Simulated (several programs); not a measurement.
Many methods on one cell: LaBi₂O₄Cl (P4/mmm)

Measured values to be reproduced:
- volume: 18.09 Å³ an atom (from the lattice constants; a of tetragonal cell; 300 K; “Ultra-fast Oxygen Conduction in Sill'en Oxychlorides”; sintered pellet slightly La- and O-deficient with excess Cl; 2024; arxiv:2406.07723)

LaBi₂O₄Cl (P4/mmm) from a database structure, relaxed with r2SCAN+rVV10 in the unnamed code, was computed with several methods. The symmetry is P4/mmm (No. 123, tetragonal); conventional cell a = 3.939 Å, c = 9.047 Å, 17.55 Å³ an atom. Around La lie 8 O at 2.49 Å; around Bi lie 4 O at 2.24 Å and 4 Cl at 3.39 Å; around Cl lie 8 Bi at 3.39 Å and 8 O at 3.59 Å; around O lie 2 Bi at 2.24 Å and 2 La at 2.49 Å and 2 Cl at 3.59 Å. Calculated for a static, non-magnetic cell.

```cif
data_structure
_symmetry_space_group_name_H-M 'P4/mmm'
_symmetry_Int_Tables_number 123
_cell_length_a 3.9393
_cell_length_b 3.9393
_cell_length_c 9.0468
_cell_angle_alpha 90.000
_cell_angle_beta 90.000
_cell_angle_gamma 90.000
_cell_volume 140.39
loop_
_atom_site_label
_atom_site_type_symbol
_atom_site_symmetry_multiplicity
_atom_site_Wyckoff_symbol
_atom_site_fract_x
_atom_site_fract_y
_atom_site_fract_z
_atom_site_occupancy
La1 La 1 a 0.00000 0.00000 0.00000 1
Bi1 Bi 2 h 0.50000 0.50000 0.28591 1
Cl1 Cl 1 b 0.00000 0.00000 0.50000 1
O1 O 4 i 0.00000 0.50000 0.16779 1
```

Gaps and times are for a single point on this cell; volume and bulk modulus come from each method's own relaxation or energy curve at fixed shape, which is too stiff where a cell has free coordinates or axes. Times are rough, from shared hosts (Arm Neoverse V2; Intel Xeon 6975P-C), and each method has its own mesh and cell size. A dagger marks a closed or tiny gap in a crystal that DFT finds insulating: a failure of the method or a wrong SCF state. A double dagger marks a value from a curve with shape and coordinates held. A star marks a curve whose lowest point is an end point. PM6 (MOPAC), PM7 (MOPAC), GFN1-xTB (tblite), GFN2-xTB (tblite) treat a cluster of cells at its zone centre, which samples few k points: where these miss a band edge, the gap comes out too large for that reason alone. Gaps from k meshes are read at a limited set of points (mesh, symmetry points, PBE's band edges), so each method's own least gap may be somewhat smaller. xTB and the PM methods were fitted mostly to molecules, and can miss a solid's gap by electronvolts. Times of the plane-wave ladder aren't listed, since it ran on unlike processors and cards. Curves at held shape can't give the bulk modulus of a layered or molecular crystal, so none is listed. d marks a direct gap, i an indirect one (no mark: not told apart), a dash a value that wasn't computed or didn't pass its checks.

```tsv
method	kind	gap (eV)	own volume (Å³/atom)	bulk modulus (GPa)	atoms computed	processor time
PBE-D3(BJ)	semilocal	–	17.70	–	8	–
r2SCAN+rVV10	semilocal	–	17.55	–	8	–
PBE-D4	semilocal	–	17.69	–	8	–
light PBE (260 eV and a coarse mesh)	light plane-wave	1.25 i	–	–	8	2 s
GFN1-xTB (tblite)	tight binding	0.10†	–	–	cluster	–
GFN2-xTB (tblite)	tight binding	0.94	17.87‡	–	cluster	–
LDA	semilocal	1.13 i	–	–	8	–
PBE	semilocal	1.27 i	–	–	8	–
PM6 (MOPAC)	semi-empirical	3.77	–	–	cluster	–
PM7 (MOPAC)	semi-empirical	2.53	15.87*‡	–	cluster	–
r2SCAN	semilocal	1.66 i	–	–	8	–
PBE+SOC	semilocal	1.12 i	–	–	8	–
HSE06	hybrid	2.17 i	–	–	8	–
PBE0	hybrid	2.84 i	–	–	8	–
Hartree-Fock	exact exchange	8.42 i	–	–	8	–
DDH-PBE0	hybrid	2.36 i	–	–	8	–
```

Against HSE06 (2.17 eV) and with closed or daggered gaps left aside, the nearest gap at the points sampled is that of DDH-PBE0 (+0.19 eV) and the farthest that of Hartree-Fock (+6.25 eV). HSE06 is only a yardstick of convenience, and nearness to it can be luck.

Runs without a result: GLLB-SC (GPAW) (single point).

Comparison with experiment:
- Volume, measured 18.09 Å³ an atom: PBE-D3(BJ) -2.1 %, r2SCAN+rVV10 -3.0 %, PBE-D4 -2.2 %.
The calculations are for a static lattice; samples hold vibrations, temperature and, in optical gaps, excitons. A measured value is shown where most reports agree with it, and only for the quantities listed.

Only the rows marked +SOC include spin-orbit coupling.
